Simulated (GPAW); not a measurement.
Crystal: MgSe.

```
Se Mg
1.0
     0.00000    2.72550    2.72550
     2.72550    0.00000    2.72550
     2.72550    2.72550    0.00000
Se Mg
1 1
Direct
  0.50000 0.50000 0.50000
  0.00000 0.00000 0.00000
```

```yaml
Program: GPAW 26.7.0
Task: relaxation of cell and atoms
Functional: PBEsol
Dispersion: D3(BJ)+ATM
Potentials_or_basis: PAW data sets generated in the run's folder for this functional
Cutoff: 800 eV
Basis: pw
k_mesh: 8 × 8 × 8
Occupations: fermi-dirac, width 0.05 eV
Spin: no spin polarisation
```

At the start: pressure -2.3 GPa; volume 20.25 Å³/atom.

Task: Where does the relaxation end?

Result: Over 3 steps the energy falls by 5.1 meV/atom and the volume is 19.53 Å³/atom (-3.5 %); space group Fm-3m (No. 225, to 0.05 Å).

The path:
| step | energy change (eV) | largest force (eV/Å) | pressure (GPa) | volume (Å³) |
| --- | --- | --- | --- | --- |
| 1 | 0.0000 | 0.0000 | -2.28 | 40.49 |
| 2 | -0.0033 | 0.0000 | -1.90 | 40.24 |
| 3 | -0.0101 | 0.0000 | 0.08 | 39.06 |

Final structure:
```cif
data_structure
_symmetry_space_group_name_H-M 'P 1'
_symmetry_Int_Tables_number 1
_cell_length_a 3.8085
_cell_length_b 3.8085
_cell_length_c 3.8085
_cell_angle_alpha 60.000
_cell_angle_beta 60.000
_cell_angle_gamma 60.000
_cell_volume 39.06
loop_
_atom_site_label
_atom_site_type_symbol
_atom_site_fract_x
_atom_site_fract_y
_atom_site_fract_z
_atom_site_occupancy
Se1 Se 0.50000 0.50000 0.50000 1
Mg1 Mg 0.00000 0.00000 0.00000 1
```

Caveat: the real-space grid changes only in steps as the cell moves.

Timing: the GPAW run behind this (2 atoms in its input) needed 44 s (wall time) on one thread of Arm Neoverse V2. The host was shared with other jobs, which can slow a run.
